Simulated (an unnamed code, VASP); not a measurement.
Sr3SnO: VASP and the unnamed code over several settings

```
CELL_PARAMETERS angstrom
5.12000 0.00000 0.00000
0.00000 5.12000 0.00000
0.00000 0.00000 5.12000
ATOMIC_POSITIONS crystal
Sn 0.00000 0.00000 0.00000
Sr 0.50000 0.50000 0.00000
Sr 0.50000 0.00000 0.50000
Sr 0.00000 0.50000 0.50000
O 0.50000 0.50000 0.50000
```

Single points on this cell with VASP 6.6.1 and the unnamed code. Each row is one pair of runs. Alike in all rows: spin: off; k mesh: 5 × 5 × 5; VASP's potentials, cutoff: VASP PAW PBE potentials, release 64 (Sn_d, Sr_sv, O), 520 eV.

| level | smearing | unnamed code's potentials, cutoff | gap on the k mesh at the Fermi level (eV), VASP | gap on the k mesh at the Fermi level (eV), the unnamed code | pressure (GPa), VASP | pressure (GPa), the unnamed code |
| --- | --- | --- | --- | --- | --- | --- |
| PBE | fermi-dirac, width 0.05 eV | unnamed-code PAW earlier set, 930 eV | none | none | 1.6 | 1.4 |
| PBE | fermi-dirac, width 0.05 eV | unnamed-code PAW, 420 eV | none | none | 1.6 | 1.4 |
| PBE | gaussian, width 0.011 eV | unnamed-code PAW, 420 eV | none | none | 1.6 | 1.5 |
| PBE | gaussian, width 0.014 eV | unnamed-code PAW, 420 eV | none | none | 1.6 | 1.5 |
| PBE | gaussian, width 0.015 eV | unnamed-code PAW, 420 eV | none | none | 1.6 | 1.5 |
| PBE | gaussian, width 0.012 eV | unnamed-code PAW, 420 eV | none | none | 1.6 | 1.5 |
| PBE | gaussian, width 0.013 eV | unnamed-code PAW, 420 eV | none | none | 1.7 | 1.5 |

Pressure (GPa): the two programs differ by at most 0.2.

A gap of «none» marks a metal or a gap that the smearing closes.

Wall times: PBE single point in the unnamed code (7 runs), 1.6 to 34 s each on 2 threads. They ran on various AMD EPYC, Arm Neoverse and Intel Xeon processors. The times give a sense of scale, and aren't a controlled comparison. The hosts were shared, so the times are rough. The unnamed code was a development build.
